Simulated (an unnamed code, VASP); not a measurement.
## Two plane-wave programs on H4CN2O

```
CELL_PARAMETERS angstrom
5.57800 0.00000 0.00000
0.00000 5.57800 0.00000
0.00000 0.00000 4.68600
ATOMIC_POSITIONS crystal
H 0.25967 0.75967 0.28435
H 0.75967 0.74033 0.71565
H 0.74033 0.24033 0.28435
H 0.24033 0.25967 0.71565
H 0.14383 0.64383 0.96261
H 0.64383 0.85617 0.03739
H 0.85617 0.35617 0.96261
H 0.35617 0.14383 0.03739
C 0.00000 0.50000 0.32991
C 0.50000 0.00000 0.67009
N 0.14604 0.64604 0.18014
N 0.64604 0.85396 0.81986
N 0.85396 0.35396 0.18014
N 0.35396 0.14604 0.81986
O 0.00000 0.50000 0.60152
O 0.50000 0.00000 0.39848
```

Alike in both runs: functional PBE; k mesh 5 × 5 × 5; occupations fermi-dirac, width 0.02 eV; no spin polarisation.

The unnamed code relaxed the structure, and its values are those at the end. VASP's run is a single point on that final structure, the one shown.

|  | VASP | unnamed code |
| --- | --- | --- |
| version | VASP 6.6.1 | unnamed code |
| potentials or method | VASP PAW PBE potentials, release 64 (H, C, N, O) | plane-wave PAW, scalar-relativistic |
| plane-wave cutoff (eV) | 520 | 420 |
| valence electrons in the cell | 48 | 48 |

```csv
,VASP,unnamed code,unnamed code less VASP
gap on the k mesh at the Fermi level (eV),5.12,5.12,-0.008
pressure (GPa),1.0,0.9,-0.06
rms of the force components (eV/Å),0.083,0.005,-0.0783
```

The unnamed code warned: «stress_scf_threshold_loose».

Caveats: an odd mesh through Γ misses points on the zone boundary, where band edges often lie.

Time and hardware:

- unnamed code: 18 s of wall time on 1 thread (processor not recorded), started by `dft run input.yaml --threads 1 --pin off --max-ram 2560MiB --backend cpu --events-out ev --progress --plain --runs-dir out`.

Each time is that of a single run on a host shared with other jobs, which can slow it. The unnamed code's time covers its whole relaxation, of 5 steps. The unnamed code was a development build. These times show the scale of the cost.
